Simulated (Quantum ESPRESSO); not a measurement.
Wanted: the native input for a Quantum ESPRESSO 7.5 run.

| Item | Value |
| --- | --- |
| Task | single point |
| Functional | PBEsol |
| Potentials or basis | SG15 PBE 1.2 |
| Cutoff | 898 eV |
| Density cutoff | 3592 eV |
| k mesh | 6 × 6 × 6 |
| Occupations | fermi-dirac, width 0.05 eV |
| Spin | no spin polarisation |
| Mixing beta | 0.5 |
| Most SCF iterations | 120 |
| SCF threshold | 4e-10 Ry |

HgS:

```
Hg S
1.0
     0.00000    2.79076    2.79076
     2.79076    0.00000    2.79076
     2.79076    2.79076    0.00000
Hg S
1 1
Direct
  0.00000 0.00000 0.00000
  0.50000 0.50000 0.50000
```

Measurements of this composition are mostly on another form, of space group No. 152.

One way to write it, as run:

pw.in

```
&CONTROL
  calculation = 'scf'
  prefix = 'pwscf'
  outdir = './tmp'
  pseudo_dir = './pseudo'
  tprnfor = .true.
  tstress = .true.
  disk_io = 'nowf'
/
&SYSTEM
  ibrav = 0
  nat = 2
  ntyp = 2
  ecutwfc = 66
  nbnd = 20
  input_dft = 'pbesol'
  occupations = 'smearing'
  smearing = 'fd'
  degauss = 0.00367493
/
&ELECTRONS
  conv_thr = 4d-10
  electron_maxstep = 120
  mixing_beta = 0.5
/
ATOMIC_SPECIES
Hg   200.5920 Hg_ONCV_PBE-1.2.upf
S     32.0600 S_ONCV_PBE-1.2.upf
CELL_PARAMETERS angstrom
   0.0000000000    2.7907650000    2.7907650000
   2.7907650000    0.0000000000    2.7907650000
   2.7907650000    2.7907650000    0.0000000000
ATOMIC_POSITIONS crystal
Hg     0.0000000000    0.0000000000    0.0000000000
S      0.5000000000    0.5000000000    0.5000000000
K_POINTS automatic
6 6 6 0 0 0
```

Potentials or basis: SG15 PBE 1.2.

Launch:

```console
$ OMP_NUM_THREADS=1 mpirun -n 4 pw.x -nk 4 -in pw.in > pw.out
```

It gave:

The pressure is -4.5 GPa and the band gap on the k mesh is none (metal or under the smearing width).

Caveat: the k mesh is coarse; the potentials were made for another functional, which shifts forces and pressure.

Run time: 3.7 s on 4 MPI ranks on Intel(R) Xeon(R) 6975P-C (Granite Rapids) (shared host), peak memory 0.28 GiB a rank.
